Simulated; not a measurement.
KCl with Be replacing K — gradients around a point defect

Defect: Be replacing K, cell charge +1, 54 atoms; a supercell of KCl (rock salt type, Fm-3m) built from a COD entry, with the ions relaxed around the defect (PBE).

```cif
data_K26BeCl27
_symmetry_space_group_name_H-M 'Fm-3m'
_symmetry_Int_Tables_number 225
_cell_length_a 18.8788
_cell_length_b 18.8788
_cell_length_c 18.8788
_cell_angle_alpha 90.000
_cell_angle_beta 90.000
_cell_angle_gamma 90.000
loop_
_atom_site_label
_atom_site_type_symbol
_atom_site_symmetry_multiplicity
_atom_site_Wyckoff_symbol
_atom_site_fract_x
_atom_site_fract_y
_atom_site_fract_z
Be Be 4 a 0.0000 0.0000 0.0000
K2 K 48 h 0.1644 0.1644 0.0000
K5 K 32 f 0.3327 0.1673 0.1673
K15 K 24 e 0.5000 0.5000 0.3349
Cl28 Cl 32 f 0.1659 0.1659 0.1659
Cl30 Cl 24 e 0.5000 0.5000 0.1271
Cl32 Cl 48 i 0.5000 0.3336 0.3336
Cl41 Cl 4 b 0.5000 0.5000 0.5000
```

One atom of each set is listed; the run and its k-mesh use a cell of 54 atoms with edges of 13.35, 13.35, 13.35 Å.

The numbers come from a DFT calculation (PBE, plane waves and PAW, scalar-relativistic, 420 eV cutoff, Γ-centred 2×2×2 k-points, Fermi–Dirac smearing 0.01 eV, cell charge +1).

Conventions: |V_zz| ≥ |V_yy| ≥ |V_xx|, η = (V_xx − V_yy)/V_zz, C_Q = eQV_zz/h.

Moments used: Q(9Be) = 52.88 mb; Q(35Cl) = -81.12 mb; Q(39K) = 60.30 mb.

(1) List the sites by distance from the defect with their parameters.

## Answers

(1) The run is not spin-polarised.

| site | atoms alike | distance (Å) | to the next image (Å) | V_zz (10²¹ V/m²) | η | C_Q (MHz) |
| --- | --- | --- | --- | --- | --- | --- |
| Be | 1 | 0.00 | 13.35 | 0.00 | – | 0 |
| Cl30 | 6 | 2.40 | 11.78 | 8.60 | 0.00 | -16.9 |
| K2 | 12 | 4.39 | 8.96 | 1.29 | 0.24 | 1.88 |
| Cl28 | 8 | 5.43 | 9.45 | -0.061 | 0.00 | 0.121 |
| K15 | 6 | 6.32 | 9.94 | 1.58 | 0.00 | 2.30 |
| Cl32 | 12 | 7.04 | 7.04 | 0.88 | 0.22 | -1.72 |
| K5 | 8 | 7.71 | 7.71 | 0.044 | 0.00 | 0.064 |
| Cl41 | 1 | 9.44 | 9.44 | 0.00 | – | 0 |

In the pure host every site is cubic and has no gradient, so all of these come from the defect and its images; values under about 0.05 can also be noise of the relaxation.

The impurity has 6 Cl at 2.40 Å.

The defect repeats with the cell of 54 atoms, so it feels its images. Cl32, K5 and Cl41 lie about as near to a second image as to the first, so V_zz and η there (zeros too) aren't those beside a lone defect. The relaxation keeps the site symmetry m-3m of the start, so the impurity can't leave its site; a start off the site could end lower. A uniform background compensates the cell's charge.

Cost: a run of the calculation behind this (54 atoms in its input) needed 1.8 min (wall time) on 4 threads of AMD EPYC 9R14 (Zen 4), with a peak memory of 6.3 GiB. The command was `dft run input.yaml --threads 4 --pin off --max-ram 8192MiB --backend cpu --events-out ev --progress --plain --runs-dir out`. The machine was shared, and the program was a development build.
